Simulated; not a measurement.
Wanted: the native input for a run.

| Item | Value |
| --- | --- |
| Task | band structure |
| Functional | revPBE |
| Potentials or basis | built-in PAW |
| Cutoff | 420 eV (not typed: the program's choice for these potentials) |
| k mesh | 10 × 10 × 6 |
| Occupations | fermi-dirac, width 0.05 eV |
| Spin | no spin polarisation |
| Path | [["G", "M", "K", "G", "A", "L", "H", "A"], ["L", "M"], ["K", "H"]] |
| Points for each segment of the path | 14 |

Ti2O:

```
Ti O
1.0
     2.91940    0.00000    0.00000
    -1.45970    2.52827    0.00000
     0.00000    0.00000    4.71300
Ti O
2 1
Direct
  0.33333 0.66667 0.72126
  0.66667 0.33333 0.27874
  0.00000 0.00000 0.00000
```

These files were run (other wordings do the same):

input.yaml

```yaml
crystal:
  lattice:
    - [2.9194, 0.0, 0.0]
    - [-1.4597, 2.5282745638, 0.0]
    - [0.0, 0.0, 4.713]
  atoms:
    - { symbol: Ti, position: [0.3333333333, 0.6666666667, 0.72126] }
    - { symbol: Ti, position: [0.6666666667, 0.3333333333, 0.27874] }
    - { symbol: O, position: [0.0, 0.0, 0.0] }
hamiltonian:
  xc: revpbe
  pseudopotentials: { kind: paw }
kpoints:
  mp_grid: { grid: [10, 10, 6] }
  band_path:
    path:
      - [[0.0, 0.0, 0.0], [0.5, 0.0, 0.0], [0.3333333333, 0.3333333333, 0.0], [0.0, 0.0, 0.0], [0.0, 0.0, 0.5], [0.5, 0.0, 0.5], [0.3333333333, 0.3333333333, 0.5], [0.0, 0.0, 0.5]]
      - [[0.5, 0.0, 0.5], [0.5, 0.0, 0.0]]
      - [[0.3333333333, 0.3333333333, 0.0], [0.3333333333, 0.3333333333, 0.5]]
    npoints: 14
scf:
  occupations: { method: fermi_dirac, width: 0.05 }
  n_extra_bands: 7
output:
  forces: true
  stress: true
  eigenvalues: true
  fatbands: false
  write_density: true
  write_potential: true
  elf: true
  volumetric_format: npy
```

Potentials or basis: built-in PAW.

Command:

```console
$ dft run input.yaml --threads 2 --pin off --max-ram 5632MiB --backend cpu --events-out ev --progress --plain --runs-dir out
```

It gave:

```
Pressure               : 15.4 GPa
Largest force          : 1.020 eV/Å
Band gap on the k mesh : none (metal or under the smearing width)
```

Caveat: so large a pressure means that the cell lies far from this level's equilibrium, or that cutoff or potentials fall short; the pressure holds a Pulay correction of +0.3 GPa for the finite cutoff; semilocal functionals often make such compounds metallic where correlation or magnetic order opens a gap, which also shifts bond lengths; the PAW data sets come from PBE, with cores solved anew for the run's functional, which leaves a small shift of forces and pressure; forces of over 1 eV/Å show positions far from the minimum, so gaps and moduli don't describe the material at rest.

It took 4.5 s on 2 threads of Intel(R) Xeon(R) Processor @ 2.70GHz, on a shared host, peak memory 0.37 GiB.
